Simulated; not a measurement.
YbNi2B2C:

```
CELL_PARAMETERS angstrom
-1.79269 1.79269 5.00922
1.79269 -1.79269 5.00922
1.79269 1.79269 -5.00922
ATOMIC_POSITIONS crystal
Yb 0.00000 0.00000 0.00000
Ni 0.25000 0.75000 0.50000
Ni 0.75000 0.25000 0.50000
C 0.50000 0.50000 0.00000
B 0.64602 0.64602 0.00000
B 0.35398 0.35398 0.00000
```

The cell is a database's computed one.

Program: an electronic-structure code. Alike in all runs: task single point; level PBE; potentials or basis built-in PAW; cell as given; cutoff (eV) 420; smearing fermi-dirac 0.05 eV. Hardware: 2 threads of Arm Neoverse V1, on a shared host.

Task: Order these runs on this cell by their wall time, lowest first.
A. spin non-collinear, random start; k mesh 8 × 8 × 8
B. spin off; k mesh 10 × 10 × 10
C. spin collinear, ferromagnetic start; k mesh 10 × 10 × 10

Result: B (16 s), C (37 s), A (240 s).

Caveats: the starting moments weren't kept (some runs).
